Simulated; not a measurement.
# CaF2 with Ag replacing Ca: do the settings matter for the field gradients?

Cell: a supercell of CaF2 (fluorite type, Fm-3m) built from a refined structure from the COD, with all atoms left at the host's positions.

Space group Fm-3m (No. 225); a = 10.9240 Å.

| site | Wyckoff | site symmetry | x | y | z |
| --- | --- | --- | --- | --- | --- |
| Ag | 4a | m-3m | 0.0000 | 0.0000 | 0.0000 |
| Ca2 | 24d | m.mm | 0.2500 | 0.2500 | 0.0000 |
| Ca8 | 4b | m-3m | 0.5000 | 0.5000 | 0.5000 |
| F9 | 32f | .3m | 0.1250 | 0.1250 | 0.1250 |
| F12 | 32f | .3m | 0.6250 | 0.3750 | 0.3750 |

One atom of each set is listed; the run and its k-mesh use a cell of 24 atoms with edges of 7.72, 7.72, 7.72 Å.

Reference run. Computed with an electronic-structure code: DFT, PBE, plane waves and PAW, scalar-relativistic, collinear spin, 420 eV cutoff, Γ-centred 3×3×3 k-points, Fermi–Dirac smearing 0.01 eV. Start moments as typed (μB): 1 on each Ag, none on the rest.

Question: The input is changed as follows: `total_charge`: not typed → 1. What happens to V_zz (10²¹ V/m²) and η?

Answer: 

```tsv
site	V_zz reference	η reference	V_zz changed	η changed
Ag	0.00	–	0.00	–
Ca2	0.13	0.96	-0.47	0.16
F9	4.06	0.00	9.12	0.00
F12	0.22	0.00	0.81	0.00
```

The largest change of V_zz along a kept axis is on F9, from 4.06 to 9.12. In per cent, |V_zz| changes by +125 on F (all sites that start above 2). On Ca2 the largest principal value lies along another axis in the second run, so the two V_zz can't be compared directly. Other sites without a gradient aren't listed. The changed cell holds a charge of +1 on a uniform background, so it isn't the same centre. At these positions the changed run has forces up to 0.4 eV/Å, so its atoms aren't at their own equilibrium. The absolute magnetisation of the cell goes from 1.0 to 2.1 μB. SCF iterations: 16 and 15.

On the reference run: The defect repeats with the cell of 24 atoms, so it feels its images: sites between two images don't show the values beside a lone defect, and zeros or small values of η there can come from the images' arrangement. The defect cell has no gap above 0.1 eV on its mesh, so the values can hang on the smearing and the k-mesh. Without spin–orbit coupling (the program notes it for Ag) the gradients can shift by some per cent, and by up to a factor of two, as the program warns. The neighbours have not yet relaxed around the defect (largest force 0.15 eV/Å), so a real crystal will differ.

Run times: of two timed runs behind this (inputs of 24 atoms), the shorter needed 62 s of wall time and the longer 66 s, on one thread of Arm Neoverse V1. Launch command: `dft run input.yaml --threads 1 --pin off --max-ram 3072MiB --backend cpu --events-out ev --progress --plain --runs-dir out`. The machines were shared with other jobs. The program was a development build.
